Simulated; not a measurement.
TiHg (P4/mmm), stationary points along a deformation path

The calculation used an electronic-structure code, DFT r2SCAN, scalar-relativistic, plane waves, PAW. Settings: plane waves to 500 eV, k-mesh 18×18×14 (Γ-centred), Gaussian smearing 0.15 eV. Spin–orbit coupling is left out, which can shift energies with elements as heavy as these. No spin polarisation. Energies are free energies at this smearing, counted from the undisturbed cell; pressure is positive in compression.

The starting cell (as given, not relaxed at this level; it stands at 0.2 GPa, and it needn't be the usual structure):

```
CELL_PARAMETERS angstrom
3.00900 0.00000 0.00000
0.00000 3.00900 0.00000
0.00000 0.00000 4.04100
ATOMIC_POSITIONS crystal
Ti 0.50000 0.50000 0.50000
Hg 0.00000 0.00000 0.00000
```

At fixed volume and fractional coordinates, lengths along (0.000, 0.000, 1.000) are scaled against those across it; ρ is that ratio over its starting value. V = 18.294 Å³/atom. Δσ is the stress along the axis less the mean stress across it (compression positive).

```csv
ρ,ΔE (meV/atom),Δσ (GPa),space group
0.800,43.0,-0.04,P4/mmm
0.850,37.0,2.57,P4/mmm
0.920,17.1,3.54,P4/mmm
0.960,6.5,2.83,P4/mmm
1.000,0.0,1.21,P4/mmm
1.050,0.6,-1.66,P4/mmm
1.100,11.9,-4.68,P4/mmm
1.200,63.1,-11.04,P4/mmm
```

Q: How does the stress give the slope of the energy, and where is the energy stationary?

A: Along the path d ln(length) is 2/3 d ln ρ on the axis and −1/3 d ln ρ across it, so dE/d ln ρ = −(2/3) V Δσ: the energy falls with ρ where Δσ is positive. Δσ vanishes or changes sign between ρ = 0.800 and 0.850, a maximum (near 0.80 by linear interpolation); between ρ = 1.000 and 1.050, a minimum (near 1.02 by linear interpolation). Pairs of stationary points between two samples would go unseen, and could change a minimum read from distant neighbours into a maximum.

Q: Integrate that slope from ρ = 1 to 1.200 by the trapezoid rule.

A: With V/N in Å³ and 1 eV/Å³ = 160.2 GPa the slopes at ρ = 1.000, 1.050, 1.100, 1.200 are -92, 126, 356, 840 meV/atom per unit of ln ρ. The steps add 0.8 + 11.2 + 52.1 = 64.1 meV/atom, against 63.1 from the energies; the trapezoid rule misses the curvature of the slope within each step.

In a metal these slopes depend on the k mesh and the smearing.

Cost: 9 of the runs behind this (r2SCAN single point; inputs of 2 atoms) needed 32 to 42 s of wall time each (median 35 s), on one thread of Arm Neoverse V2. Launch command: `dft run input.yaml --threads 1 --pin off --max-ram 2560MiB --backend cpu --events-out ev --progress --plain --runs-dir out`. The hosts were shared with other jobs. The program was a development build.
